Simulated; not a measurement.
Which magnetic order does VOs (Pm-3m) prefer in this cell?

```
V Os
1.0
     0.00000    3.01657    3.01657
     3.01657    0.00000    0.00000
     0.00000    3.01657   -3.01657
V Os
2 2
Direct
  0.00000 0.00000 0.00000
  0.50000 0.00000 0.50000
  0.50000 0.50000 0.00000
  0.00000 0.50000 0.50000
```

Geometry: a structure from the Materials Project, repeated to hold the magnetic orders; nothing is relaxed.

Functional, mesh and filling: PBE, 7×10×7 k mesh, Fermi–Dirac smearing of 0.03 eV. PAW means the program on its default frozen-core files; AE-PAW is all-electron PAW on datasets made for the crystal. Site moments are integrated in spheres about the atoms, whose radii differ between the methods. Start moments of the first PAW run (μB): V1 2, V2 2.

Energies count from the run that starts all moments parallel. Patterns list the atoms that start with 0.5 μB or more.

```csv
start,ΔF PAW (meV/atom),ΔF AE-PAW (meV/atom),"largest moment, PAW (μB)","M, PAW (μB/cell)","order at the end, PAW","P, PAW (GPa)"
"V1↑, V2↑",0.0,0.0,?,0.83,kept,1.1
"V1↑, V2↓",+1.2,–,0.00,0.00,moments lost,0.8
no spin polarisation,+1.2,–,0.00,0.00,–,0.8
```

Problem. Give the missing entry: row "V1↑, V2↑", column "largest moment, PAW (μB)".

Solution. 0.39.

The lowest of these ends as follows. Site moments (μB): V1 0.39, V2 0.39, Os3 -0.03, Os4 -0.03. Cell moment 0.83 μB. The next state lies within 2 meV per atom or changes place at zero smearing, so the order of the two isn't settled. Orders of other supercells weren't tried and can lie lower.

The runs typed with the search for lower states off end where their start leads. Spin–orbit coupling is left out although heavy atoms are present. None of this fixes the real material's magnetic order: only patterns that fit the cell were computed, at zero temperature, with a functional that can overstate moments. Left out because it may lie on a higher state: AE-PAW, start V1↑ V2↓.

Timing: 4 timed runs behind this (inputs of 4 atoms) needed 1.2 to 24 s of wall time each, on 2 threads of Intel Xeon 6975P-C (Granite Rapids). Launch command: `dft run input.yaml --threads 2 --pin off --max-ram 6144MiB --backend cpu --events-out ev --progress --plain --runs-dir out`. The hosts were shared, so the times are rough. The program was a development build.
